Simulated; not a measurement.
Crystal: WO3.

```
W O
1.0
     7.29800    0.00000    0.00000
    -3.64900    6.32025    0.00000
     0.00000    0.00000    3.89900
W O
3 9
Direct
  0.00000 0.50000 0.00000
  0.50000 0.50000 0.00000
  0.50000 0.00000 0.00000
  0.42400 0.21200 0.00000
  0.21200 0.78800 0.00000
  0.78800 0.57600 0.00000
  0.57600 0.78800 0.00000
  0.78800 0.21200 0.00000
  0.21200 0.42400 0.00000
  0.00000 0.50000 0.50000
  0.50000 0.50000 0.50000
  0.50000 0.00000 0.50000
```

| Item | Value |
| --- | --- |
| Program | unnamed code |
| Task | relaxation of cell and atoms |
| Functional | BLYP |
| Dispersion | D3(BJ) |
| Potentials or basis | built-in PAW |
| Cutoff | 420 eV (not typed: the program's choice for these potentials) |
| k mesh | 4 × 4 × 7 |
| Occupations | fermi-dirac, width 0.05 eV |
| Spin | no spin polarisation |

At the start: volume 14.99 Å³/atom.

Task: How do energy, volume and symmetry change on relaxing?

Result: It ends after 7 steps and the volume is 15.34 Å³/atom (+2.4 %); space group P6/mmm (No. 191, to 0.05 Å).

The path:
```tsv
step	energy change (eV)	largest force (eV/Å)	volume (Å³)
1	0.0000	0.2300	179.84
2	-0.2824	0.0850	184.33
3	-0.2877	0.0062	183.82
4	-0.2875	0.0001	183.88
5	-0.3124	0.0002	183.88
6	-0.3117	0.0001	184.11
7	-0.3132	0.0001	184.11
```

Final structure:
```cif
data_structure
_symmetry_space_group_name_H-M 'P 1'
_symmetry_Int_Tables_number 1
_cell_length_a 7.4500
_cell_length_b 7.4500
_cell_length_c 3.8302
_cell_angle_alpha 90.000
_cell_angle_beta 90.000
_cell_angle_gamma 120.000
_cell_volume 184.11
loop_
_atom_site_label
_atom_site_type_symbol
_atom_site_fract_x
_atom_site_fract_y
_atom_site_fract_z
_atom_site_occupancy
W1 W 0.00000 0.50000 0.00000 1
W2 W 0.50000 0.50000 0.00000 1
W3 W 0.50000 0.00000 0.00000 1
O1 O 0.42767 0.21383 0.00000 1
O2 O 0.21383 0.78617 0.00000 1
O3 O 0.78617 0.57233 0.00000 1
O4 O 0.57233 0.78617 0.00000 1
O5 O 0.78617 0.21383 0.00000 1
O6 O 0.21383 0.42767 0.00000 1
O7 O 0.00000 0.50000 0.50000 1
O8 O 0.50000 0.50000 0.50000 1
O9 O 0.50000 0.00000 0.50000 1
```

Caveat: the plane-wave basis is chosen anew once the cell has moved, so the energies of steps on either side of that aren't comparable; the pressure holds a Pulay correction of +0.7 GPa for the finite cutoff; the PAW data sets come from PBE, with cores solved anew for the run's functional, which leaves a small shift of forces and pressure.

Run time: the BLYP+D3(BJ) cell relaxation behind this (12 atoms in its input) took 27 s of wall time on 4 threads of Arm Neoverse V2, with a peak memory of 0.63 GiB. Launch command: `dft run input.yaml --threads 4 --pin off --max-ram 11264MiB --backend cpu --events-out ev --progress --plain --runs-dir out`. The host was shared, so the time is rough. The program was a development build.
